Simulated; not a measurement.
A run of the program:

File input.yaml:

```yaml
crystal:
  lattice:
    - [4.02, 0.0, 0.0]
    - [0.0, 4.02, 0.0]
    - [0.0, 0.0, 4.02]
  atoms:
    - { symbol: Ba, position: [0.0, 0.0, 0.0] }
    - { symbol: Fe, position: [0.5, 0.5, 0.5], spin: 3.0 }
    - { symbol: O, position: [0.5, 0.0, 0.5] }
    - { symbol: O, position: [0.0, 0.5, 0.5] }
    - { symbol: O, position: [0.5, 0.5, 0.0] }
kpoints:
  mp_grid: { grid: [7, 7, 7] }
  band_path:
    path:
      - [0.0, 0.0, 0.0]
      - [0.0, 0.5, 0.0]
      - [0.5, 0.5, 0.0]
      - [0.0, 0.0, 0.0]
      - [0.5, 0.5, 0.5]
      - [0.0, 0.5, 0.0]
    npoints: 8
scf:
  occupations: { method: fermi_dirac, width: 0.05 }
hamiltonian:
  xc: pbesol
  pseudopotentials: { kind: all_electron, lapw: { basis_error: 0.002 } }
magnetization:
  spin_polarized: true
output:
  forces: true
  stress: true
  eigenvalues: true
```

Potentials or basis: all-electron LAPW, scalar-relativistic.

Run with:

```sh
$ dft run input.yaml --threads 4 --pin off --max-ram 14336MiB --backend cpu --events-out ev --progress --plain --runs-dir out
```

Hardware: 4 threads of AMD EPYC 7R43 64-Core Processor (Zen 3) (shared host).

Task: How long does it take, and how much memory?

Result: It took 21 s on 4 threads of AMD EPYC 7R43 64-Core Processor (Zen 3), with other jobs on the host, peak memory 0.67 GiB. Counts: scf iterations 12, plane waves 1045, k points 20, bands 43.
